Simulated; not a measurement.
**LaS (rocksalt): equation of state**

How stiff is LaS (rocksalt)? Energies and pressures are computed at volumes on both sides of the relaxed cell and fitted.

Program: an electronic-structure code. Level of theory: DFT r²SCAN, scalar-relativistic, plane waves, PAW. These are calculated values, not measurements.

1 further run of the same task is left out (it didn't finish).

**What is known from experiment.**

Synchrotron X-ray diffraction on LaS powder at ambient pressure gives a cubic lattice constant of 5.852 Å [5]. A polycrystalline, partly amorphous film about 1 micron thick, grown on Si(100) by pulsed laser deposition at 100 °C, gives 5.863 ± 0.007 Å by X-ray diffraction, which its source calls close to the bulk value of 5.857 ± 0.002 Å [4]. The powder value is the better reference for the bulk crystal. Compiled densities are 5.61 g/cm³ (X-ray, from work of 1964) [7], 5.75 g/cm³ [6] and 5.86 g/cm³ (X-ray, from work of 1957) [8]. The powder lattice constant implies about 5.7 g/cm³, so the first is about 1% low and the last, about 3% high, is doubtful. The compiled linear thermal expansion coefficient is 11.6 × 10⁻⁶ /K at room temperature [3]. Under pressure, powder in a diamond anvil cell transforms from the NaCl type to the CsCl type at 27–28 GPa, as seen by synchrotron diffraction [5].

Raman scattering at 295 K, excited at 488 nm in a polycrystalline film on InP(100), shows a disorder-induced acoustic peak at about 86 cm⁻¹ and a shoulder at about 108 cm⁻¹ [4]. With the help of neutron-measured phonon dispersion, the peak is assigned primarily to transverse and longitudinal acoustic phonons at X and K, and the shoulder mainly to those at L [4]. Both therefore belong beside calculated zone-boundary acoustic frequencies, not zone-centre modes. Reference works give a standard formation enthalpy of −456.0 kJ/mol [1, 2], a standard entropy of 73.2 J/(mol K) [2] and a molar heat capacity of 59.0 J/(K mol) at 298.15 K [1]. The heat capacity is doubtful, as it lies well above the Dulong–Petit limit of roughly 50 J/(K mol) for two atoms per formula unit, and LaS has no 4f electrons to account for the excess. Rare-earth monosulfides can depart from 1:1 stoichiometry, and these compiled figures are not fine tests of a calculation.

Sources

[1] a printed reference work, on standard thermochemical properties of inorganic substances
[2] a printed reference work, on standard thermodynamic properties of inorganic substances
[3] a printed reference work, on thermal expansion coefficients of inorganic crystals
[4] "Rare-earth monosulfides as durable and efficient cold cathodes" (2011, arXiv:1107.2547)
[5] "Elastic constants and high-pressure structural transitions in lanthanum monochalcogenides from experiment and theory" (2007, arXiv:cond-mat/0701778)
[6] a printed reference work, on gas porosity and non-metallic inclusions in castings
[7] a printed reference work, on densities of silicides, phosphides and sulfides
[8] a printed reference work, on densities of refractory silicides, phosphides and sulfides

The runs below aren't set against these values.

### Step 1. The starting structure

The structure is cubic, space group Fm-3m (No. 225). The conventional cell has a = 5.889 Å, b = 5.889 Å, c = 5.889 Å, α = 90.00°, β = 90.00°, γ = 90.00°. La (site symmetry m-3m) is surrounded by 6 S at 2.94 Å. S (site symmetry m-3m) is surrounded by 6 La at 2.94 Å.

Structure file:

```cif
data_structure
_symmetry_space_group_name_H-M 'P 1'
_symmetry_Int_Tables_number 1
_cell_length_a 4.1639
_cell_length_b 4.1639
_cell_length_c 4.1639
_cell_angle_alpha 60.000
_cell_angle_beta 60.000
_cell_angle_gamma 60.000
_cell_volume 51.05
loop_
_atom_site_label
_atom_site_type_symbol
_atom_site_fract_x
_atom_site_fract_y
_atom_site_fract_z
_atom_site_occupancy
La1 La 0.50000 0.50000 0.50000 1
S1 S 0.00000 0.00000 0.00000 1
```

This cell comes from an earlier session at r²SCAN: 25.524 Å³/atom at 0.00 GPa, on a 10×10×10 mesh.

Volume factors to run: 0.980, 1.020, 0.960, 1.040, 1.070.

### Step 2. Scaling the volume by 0.980

File input.yaml:

```yaml
crystal:
  lattice:
    - [0.0, 2.9245437959, 2.9245437959]
    - [2.9245437959, 0.0, 2.9245437959]
    - [2.9245437959, 2.9245437959, 0.0]
  atoms:
    - { symbol: La, position: [0.5, 0.5, 0.5] }
    - { symbol: S, position: [0.0, 0.0, 0.0] }
basis:
  ecutwfc: 500
  ecutrho_ratio: 4
kpoints:
  mp_grid: { grid: [10, 10, 10] }
hamiltonian:
  xc: r2scan
scf:
  occupations: { method: gaussian, width: 0.05 }
output:
  forces: true
  stress: true
  eigenvalues: true
```

Started as:

```
> dft run input.yaml --threads 2 --pin off --max-ram 2662MiB --backend cpu --events-out ev --progress --plain --runs-dir out
```

The log of the run:

```text
Warning: RAYON_NUM_THREADS=2 ignored (pool sized by the plan → 2); use --threads N
Engine: dft, aarch64-unknown-linux-gnu
Pseudopotentials: kind: paw
Pseudopotential: La, paw, valence charge 11, recommended cutoff 500 eV (meta_gga), La.paw
Pseudopotential: S, paw, valence charge 6, recommended cutoff 500 eV (meta_gga), S.paw
Functional definition: r2SCAN
  parameter k0 = 0.174
  parameter k1 = 0.065
  parameter a1 = 4.9479
  exchange = r2scan_x(k0 = k0, k1 = k1, a1 = a1)
  correlation = r2scan_c
Crystal: 2 atoms, lattice volume = 50.027 Å³
Basis set: ecut = 500 eV, 1243 PW (Γ), exchange–correlation on 128×128×128 points (64 copies of the dense FFT grid, shifted against one another)
Bands: 13, of which v1, the nominal top of the filled ones, is band 9 counted from 1 (8 counted from 0)
Symmetry: 48 space group operations
Space group: Fm-3m (ITA 225), of the structure as read, at distance tolerance 3.7e-5 Å
k-points: 47 of 1000
Non-local potential: La, projectors of the file, l = 0: 3, l = 1: 2, l = 2: 2, l = 3: 3
Non-local potential: S, projectors of the file, l = 0: 2, l = 1: 2, l = 2: 2
PAW form: soft (Blöchl's): semilocal exchange-correlation on the pseudo side does not see the compensation charge
PAW frozen core: La, regenerated for the run's functional (the file was generated under x = pbe(κ = 0.804, μ = 0.2195149727645171), c = pbe(β = 0.06672455060314922))
PAW frozen core: S, regenerated for the run's functional (the file was generated under x = pbe(κ = 0.804, μ = 0.2195149727645171), c = pbe(β = 0.06672455060314922))
PAW one-centre angular grid: La, 974 points (default); XC on 160 Gauss nodes
PAW one-centre angular grid: S, 302 points (default); XC on 160 Gauss nodes
Initial density: superposition of atomic densities (neutral atoms: chi_scale 0, normalization atom), corrected by the library's trained network
Initial wavefunctions: pseudopotential atomic-orbital guess
Functional: x = r2scan, c = r2scan; τ floored in thin density (d = 2e-4 eV/Å³)
SCF iter   1: F=—  HF=-7175.305348 eV  |F-HF|=—  |Δ(HF+E_count)|=         —  Δρ=8.68e-3  dr2=4.65e-2  dr2_τ=9.82e-3  ethr=1.77e-3  ⟨swp⟩=4.7  Hψ=3167  notcnv=0
preconditioner: auto → none  [insulator: Δε(μ)=0.097 eV  Ē_g=12.768 eV  σ=0.050 eV  W_gap=0.57  n_scr=14 (ndim 8)  ℏωp=20.3 eV  f_vac=0.000  D(μ)=0.49/eV (n_scr^D=0)  ε∞_Penn≈3.5]
SCF iter   2: F=—  HF=-7175.356766 eV  |F-HF|=—  |Δ(HF+E_count)|=   5.14e-2  Δρ=2.66e-3  dr2=2.50e-3  dr2_τ=7.92e-4  ethr=2.73e-4  ⟨swp⟩=3.0  Hψ=1747  notcnv=0  defer=15
SCF iter   3: F=—  HF=-7175.356651 eV  |F-HF|=—  |Δ(HF+E_count)|=   1.15e-4  Δρ=1.37e-3  dr2=5.37e-4  dr2_τ=3.25e-5  ethr=1.47e-5  ⟨swp⟩=2.0  Hψ=1027  notcnv=0  defer=15
SCF iter   4: F=—  HF=-7175.356817 eV  |F-HF|=—  |Δ(HF+E_count)|=   1.65e-4  Δρ=5.61e-4  dr2=1.06e-4  dr2_τ=8.18e-6  ethr=3.16e-6  ⟨swp⟩=2.0  Hψ=832  notcnv=0  defer=15
SCF iter   5: F=—  HF=-7175.356815 eV  |F-HF|=—  |Δ(HF+E_count)|=   1.26e-6  Δρ=1.02e-4  dr2=5.54e-6  dr2_τ=1.44e-7  ethr=6.23e-7  ⟨swp⟩=2.3  Hψ=896  notcnv=0  defer=15
SCF iter   6: F=—  HF=-7175.356815 eV  |F-HF|=—  |Δ(HF+E_count)|=   4.28e-7  Δρ=1.41e-5  dr2=8.13e-8  dr2_τ=5.21e-9  ethr=5.88e-10  ⟨swp⟩=6.1  Hψ=3311  notcnv=0
SCF iter   7: F=-7175.356815 eV  HF=-7175.356815 eV  |F-HF|=2.11e-9  |Δ(HF+E_count)|=   3.97e-8  Δρ=3.15e-6  dr2=6.46e-9  dr2_τ=1.86e-10  ethr=4.78e-10  ⟨swp⟩=3.3  Hψ=2367  notcnv=0
SCF 1 converged in 7 iterations: F = -7175.356815 eV  dr2 = 6.46e-9
SCF converged after 7 iterations
Free energy (F): -7175.356815 eV
Harris-Foulkes:  -7175.356815 eV  (|F-HF|=2.11e-9)
Internal energy: -7175.356189 eV  (E = F + TS)
E sigma→0 (E₀):  -7175.356502 eV
Entropy (-TS):   -0.000626 eV (-0.313 meV/atom)
Fermi energy:    12.039969 eV
--- Per-component energies (eV) ---
  E_band       = -28.613791
  E_kinetic    = 301.436822
  E_local      = -386.236549  (includes V_loc(G=0)·N_el)
  E_nonlocal   = 122.806801
  E_hartree    = 123.316783
  E_xc         = -225.712631
  E_vxc        = -256.962466  (∫ρ·V_xc dr)
  E_paw        = -6047.810414  (= ΣΔE_a)
  E_vpaw       = -68.664698  (= ΣTr[D̂ρ^β])
  E_aug_tail   = 0.000001  (compensation charges beyond the density's cutoff)
  E_vtau       = 12.372950  (kinetic-family band-sum trace: ∫τ·v_τ [+ j·A + Jᵃ·Aᵃ] dr)
  E_ewald      = -1063.115748
  E_core_change = -0.041254  (= ΣΔE_core)
  E_smearing   = -0.000626  (= −TS)
  E_closure    = 0.000000  (closes the sum)
  Σ components = -7175.356815   (vs F -7175.356815, Δ=0.00e0)
--- Forces (eV/Å), atoms counted from 1 ---
  atom   1  La     0.00000000    -0.00000000     0.00000000
  atom   2  S     -0.00000000    -0.00000000    -0.00000000
  max |Σ_I F_I| component: 1.26e-29 eV/Å
--- Stress (GPa, compression-positive) ---
        1.776530       0.000000      -0.000000
        0.000000       1.776530      -0.000000
        0.000000      -0.000000       1.776530
  P = ⅓ Tr σ = 1.7765 GPa (17.765 kbar)
--- Band table (eV; the first three rows and the last of 47) ---
  k-point 0: bands = ["-22.3690", "-5.4557", "-5.4557", "-5.4557", "-2.7821", "8.3136", "8.3136", "8.3136", "12.1779", "12.1779", "12.1779", "13.2007", "13.2007"]
  k-point 1: bands = ["-22.3612", "-5.6333", "-5.4608", "-5.4608", "-2.5793", "7.9887", "8.1072", "8.1072", "12.1408", "12.3293", "12.3293", "13.4510", "13.4510"]
  k-point 2: bands = ["-22.3406", "-6.0160", "-5.4743", "-5.4743", "-2.1276", "7.2754", "7.6574", "7.6574", "12.1913", "12.7333", "12.7333", "13.8255", "13.8255"]
  k-point 46: bands = ["-22.2609", "-6.0186", "-5.9683", "-5.8874", "-2.1441", "6.9600", "7.8377", "7.8843", "11.8270", "13.1035", "13.9443", "13.9843", "14.0099"]
```

It took 2.5 s on 2 threads of Arm Neoverse V2, shared host; peak memory 0.49 GiB.

This gives: volume 25.013 Å³/atom, pressure 1.78 GPa, a metal on this mesh.

### Step 3. Volume × 1.020

input.yaml, as its differences from that of step 2:

```diff
@@ -2,5 +2,5 @@
   lattice:
-    - [0.0, 2.9245437959, 2.9245437959]
-    - [2.9245437959, 0.0, 2.9245437959]
-    - [2.9245437959, 2.9245437959, 0.0]
+    - [0.0, 2.9638041021, 2.9638041021]
+    - [2.9638041021, 0.0, 2.9638041021]
+    - [2.9638041021, 2.9638041021, 0.0]
   atoms:
```

Started as:

```
> dft run input.yaml --threads 2 --pin off --max-ram 2662MiB --backend cpu --events-out ev --progress --plain --runs-dir out
```

The log of the run:

```text
Warning: RAYON_NUM_THREADS=2 ignored (pool sized by the plan → 2); use --threads N
[... 10 set-up lines as earlier in the session ...]
Crystal: 2 atoms, lattice volume = 52.069 Å³
Basis set: ecut = 500 eV, 1363 PW (Γ), exchange–correlation on 128×128×128 points (64 copies of the dense FFT grid, shifted against one another)
Bands: 13, of which v1, the nominal top of the filled ones, is band 9 counted from 1 (8 counted from 0)
[... 2 set-up lines as earlier in the session ...]
k-points: 47 of 1000
[... 10 set-up lines as earlier in the session ...]
SCF iter   1: F=—  HF=-7175.315365 eV  |F-HF|=—  |Δ(HF+E_count)|=         —  Δρ=8.89e-3  dr2=5.09e-2  dr2_τ=8.35e-3  ethr=1.77e-3  ⟨swp⟩=4.6  Hψ=3140  notcnv=0
preconditioner: auto → none  [insulator: Δε(μ)=0.093 eV  Ē_g=12.685 eV  σ=0.050 eV  W_gap=0.54  n_scr=14 (ndim 8)  ℏωp=19.9 eV  f_vac=0.000  D(μ)=0.48/eV (n_scr^D=0)  ε∞_Penn≈3.5]
SCF iter   2: F=—  HF=-7175.357335 eV  |F-HF|=—  |Δ(HF+E_count)|=   4.20e-2  Δρ=2.66e-3  dr2=2.95e-3  dr2_τ=8.96e-4  ethr=3.00e-4  ⟨swp⟩=3.0  Hψ=1749  notcnv=0  defer=15
SCF iter   3: F=—  HF=-7175.357046 eV  |F-HF|=—  |Δ(HF+E_count)|=   2.89e-4  Δρ=1.38e-3  dr2=5.77e-4  dr2_τ=3.64e-5  ethr=1.74e-5  ⟨swp⟩=2.0  Hψ=1023  notcnv=0  defer=15
SCF iter   4: F=—  HF=-7175.357191 eV  |F-HF|=—  |Δ(HF+E_count)|=   1.45e-4  Δρ=5.30e-4  dr2=9.15e-5  dr2_τ=7.70e-6  ethr=3.39e-6  ⟨swp⟩=2.0  Hψ=908  notcnv=0  defer=15
SCF iter   5: F=—  HF=-7175.357197 eV  |F-HF|=—  |Δ(HF+E_count)|=   6.92e-6  Δρ=8.29e-5  dr2=3.56e-6  dr2_τ=1.06e-7  ethr=5.38e-7  ⟨swp⟩=2.3  Hψ=940  notcnv=0  defer=15
SCF iter   6: F=—  HF=-7175.357197 eV  |F-HF|=—  |Δ(HF+E_count)|=   4.97e-8  Δρ=1.43e-5  dr2=1.09e-7  dr2_τ=4.61e-9  ethr=2.09e-8  ⟨swp⟩=2.0  Hψ=840  notcnv=0  defer=15
SCF iter   7: F=-7175.357197 eV  HF=-7175.357197 eV  |F-HF|=2.56e-9  |Δ(HF+E_count)|=   1.86e-8  Δρ=3.08e-6  dr2=6.28e-9  dr2_τ=1.73e-10  ethr=5.88e-10  ⟨swp⟩=6.4  Hψ=3052  notcnv=0
SCF 1 converged in 7 iterations: F = -7175.357197 eV  dr2 = 6.28e-9
SCF converged after 7 iterations
Free energy (F): -7175.357197 eV
Harris-Foulkes:  -7175.357197 eV  (|F-HF|=2.56e-9)
Internal energy: -7175.356555 eV  (E = F + TS)
E sigma→0 (E₀):  -7175.356876 eV
Entropy (-TS):   -0.000642 eV (-0.321 meV/atom)
Fermi energy:    11.549317 eV
--- Per-component energies (eV) ---
  E_band       = -37.737721
  E_kinetic    = 299.601970
  E_local      = -403.915909  (includes V_loc(G=0)·N_el)
  E_nonlocal   = 122.753892
  E_hartree    = 128.040288
  E_xc         = -224.976454
  E_vxc        = -255.931816  (∫ρ·V_xc dr)
  E_paw        = -6047.786003  (= ΣΔE_a)
  E_vpaw       = -68.680131  (= ΣTr[D̂ρ^β])
  E_aug_tail   = 0.000001  (compensation charges beyond the density's cutoff)
  E_vtau       = 12.353764  (kinetic-family band-sum trace: ∫τ·v_τ [+ j·A + Jᵃ·Aᵃ] dr)
  E_ewald      = -1049.033086
  E_core_change = -0.041254  (= ΣΔE_core)
  E_smearing   = -0.000642  (= −TS)
  E_closure    = 0.000000  (closes the sum)
  Σ components = -7175.357197   (vs F -7175.357197, Δ=0.00e0)
--- Forces (eV/Å), atoms counted from 1 ---
  atom   1  La     0.00000000    -0.00000000    -0.00000000
  atom   2  S     -0.00000000    -0.00000000    -0.00000000
  max |Σ_I F_I| component: 3.68e-30 eV/Å
--- Stress (GPa, compression-positive) ---
       -1.592869      -0.000000       0.000000
        0.000000      -1.592869       0.000000
       -0.000000       0.000000      -1.592869
  P = ⅓ Tr σ = -1.5929 GPa (-15.929 kbar)
--- Band table (eV; the first three rows and the last of 47) ---
  k-point 0: bands = ["-23.0056", "-6.1024", "-6.1024", "-6.1024", "-3.2130", "7.8226", "7.8226", "7.8226", "11.6906", "11.6906", "11.6906", "12.6723", "12.6723"]
  k-point 1: bands = ["-22.9991", "-6.2465", "-6.1070", "-6.1070", "-3.0440", "7.5076", "7.6316", "7.6316", "11.6513", "11.8338", "11.8338", "12.8944", "12.8944"]
  k-point 2: bands = ["-22.9823", "-6.5686", "-6.1190", "-6.1190", "-2.6540", "6.8184", "7.2116", "7.2116", "11.6911", "12.2134", "12.2134", "13.2054", "13.2054"]
  k-point 46: bands = ["-22.9170", "-6.5873", "-6.5286", "-6.4741", "-2.6421", "6.5313", "7.2846", "7.3538", "11.3407", "12.5386", "13.2845", "13.3207", "13.3495"]
```

Wall time 2.4 s (2 threads of Arm Neoverse V2, shared host); peak memory 0.49 GiB.

In short: volume 26.034 Å³/atom, pressure -1.59 GPa, metallic.

### Step 4. Volume × 0.960

input.yaml, as its differences from that of step 3:

```diff
@@ -2,5 +2,5 @@
   lattice:
-    - [0.0, 2.9638041021, 2.9638041021]
-    - [2.9638041021, 0.0, 2.9638041021]
-    - [2.9638041021, 2.9638041021, 0.0]
+    - [0.0, 2.9045120454, 2.9045120454]
+    - [2.9045120454, 0.0, 2.9045120454]
+    - [2.9045120454, 2.9045120454, 0.0]
   atoms:
```

Started as:

```
> dft run input.yaml --threads 2 --pin off --max-ram 2662MiB --backend cpu --events-out ev --progress --plain --runs-dir out
```

The log of the run:

```text
Warning: RAYON_NUM_THREADS=2 ignored (pool sized by the plan → 2); use --threads N
[... 10 set-up lines as earlier in the session ...]
Crystal: 2 atoms, lattice volume = 49.006 Å³
Basis set: ecut = 500 eV, 1243 PW (Γ), exchange–correlation on 120×120×120 points (64 copies of the dense FFT grid, shifted against one another)
Bands: 13, of which v1, the nominal top of the filled ones, is band 9 counted from 1 (8 counted from 0)
[... 2 set-up lines as earlier in the session ...]
k-points: 47 of 1000
[... 10 set-up lines as earlier in the session ...]
SCF iter   1: F=—  HF=-7175.282452 eV  |F-HF|=—  |Δ(HF+E_count)|=         —  Δρ=8.55e-3  dr2=4.39e-2  dr2_τ=1.07e-2  ethr=1.77e-3  ⟨swp⟩=4.7  Hψ=3166  notcnv=0
preconditioner: auto → none  [insulator: Δε(μ)=0.099 eV  Ē_g=12.809 eV  σ=0.050 eV  W_gap=0.59  n_scr=14 (ndim 8)  ℏωp=20.5 eV  f_vac=0.000  D(μ)=0.50/eV (n_scr^D=0)  ε∞_Penn≈3.6]
SCF iter   2: F=—  HF=-7175.339153 eV  |F-HF|=—  |Δ(HF+E_count)|=   5.67e-2  Δρ=2.65e-3  dr2=2.29e-3  dr2_τ=7.20e-4  ethr=2.58e-4  ⟨swp⟩=3.0  Hψ=1750  notcnv=0  defer=15
SCF iter   3: F=—  HF=-7175.339116 eV  |F-HF|=—  |Δ(HF+E_count)|=   3.74e-5  Δρ=1.37e-3  dr2=5.19e-4  dr2_τ=3.06e-5  ethr=1.35e-5  ⟨swp⟩=2.0  Hψ=1025  notcnv=0  defer=15
SCF iter   4: F=—  HF=-7175.339291 eV  |F-HF|=—  |Δ(HF+E_count)|=   1.75e-4  Δρ=5.91e-4  dr2=1.19e-4  dr2_τ=8.69e-6  ethr=3.05e-6  ⟨swp⟩=2.0  Hψ=819  notcnv=0  defer=15
SCF iter   5: F=—  HF=-7175.339285 eV  |F-HF|=—  |Δ(HF+E_count)|=   5.76e-6  Δρ=1.19e-4  dr2=7.39e-6  dr2_τ=1.79e-7  ethr=7.03e-7  ⟨swp⟩=2.2  Hψ=849  notcnv=0  defer=15
SCF iter   6: F=—  HF=-7175.339284 eV  |F-HF|=—  |Δ(HF+E_count)|=   1.28e-6  Δρ=1.43e-5  dr2=5.96e-8  dr2_τ=5.63e-9  ethr=5.88e-10  ⟨swp⟩=6.0  Hψ=3330  notcnv=0
SCF iter   7: F=-7175.339284 eV  HF=-7175.339284 eV  |F-HF|=1.87e-9  |Δ(HF+E_count)|=   5.42e-8  Δρ=3.59e-6  dr2=7.79e-9  dr2_τ=2.77e-10  ethr=3.50e-10  ⟨swp⟩=3.2  Hψ=2344  notcnv=0
SCF 1 converged in 7 iterations: F = -7175.339284 eV  dr2 = 7.79e-9
SCF converged after 7 iterations
Free energy (F): -7175.339284 eV
Harris-Foulkes:  -7175.339284 eV  (|F-HF|=1.87e-9)
Internal energy: -7175.338655 eV  (E = F + TS)
E sigma→0 (E₀):  -7175.338969 eV
Entropy (-TS):   -0.000629 eV (-0.314 meV/atom)
Fermi energy:    12.297922 eV
--- Per-component energies (eV) ---
  E_band       = -23.790068
  E_kinetic    = 302.432916
  E_local      = -377.112652  (includes V_loc(G=0)·N_el)
  E_nonlocal   = 122.847190
  E_hartree    = 120.916552
  E_xc         = -226.104092
  E_vxc        = -257.513832  (∫ρ·V_xc dr)
  E_paw        = -6047.829505  (= ΣΔE_a)
  E_vpaw       = -68.662165  (= ΣTr[D̂ρ^β])
  E_aug_tail   = 0.000001  (compensation charges beyond the density's cutoff)
  E_vtau       = 12.385749  (kinetic-family band-sum trace: ∫τ·v_τ [+ j·A + Jᵃ·Aᵃ] dr)
  E_ewald      = -1070.447812
  E_core_change = -0.041254  (= ΣΔE_core)
  E_smearing   = -0.000629  (= −TS)
  E_closure    = -0.000000  (closes the sum)
  Σ components = -7175.339284   (vs F -7175.339284, Δ=0.00e0)
--- Forces (eV/Å), atoms counted from 1 ---
  atom   1  La     0.00000000    -0.00000000    -0.00000000
  atom   2  S     -0.00000000    -0.00000000    -0.00000000
  max |Σ_I F_I| component: 1.26e-29 eV/Å
--- Stress (GPa, compression-positive) ---
        3.758024       0.000000       0.000000
        0.000000       3.758024      -0.000000
       -0.000000       0.000000       3.758024
  P = ⅓ Tr σ = 3.7580 GPa (37.580 kbar)
--- Band table (eV; the first three rows and the last of 47) ---
  k-point 0: bands = ["-22.0351", "-5.1152", "-5.1152", "-5.1152", "-2.5512", "8.5749", "8.5749", "8.5749", "12.4342", "12.4342", "12.4342", "13.4787", "13.4787"]
  k-point 1: bands = ["-22.0264", "-5.3130", "-5.1207", "-5.1207", "-2.3284", "8.2449", "8.3601", "8.3601", "12.3981", "12.5898", "12.5898", "13.7435", "13.7435"]
  k-point 2: bands = ["-22.0036", "-5.7299", "-5.1349", "-5.1349", "-1.8424", "7.5191", "7.8942", "7.8942", "12.4544", "13.0064", "13.0064", "14.1513", "14.1513"]
  k-point 46: bands = ["-21.9153", "-5.7225", "-5.6783", "-5.5812", "-1.8757", "7.1883", "8.1361", "8.1695", "12.0832", "13.4002", "14.2926", "14.3348", "14.3583"]
```

Wall time 2.5 s (2 threads of Arm Neoverse V2, shared host); peak memory 0.46 GiB.

Read off: volume 24.503 Å³/atom, pressure 3.76 GPa, a metal on this mesh.

(Continued in part 2 of 2.)
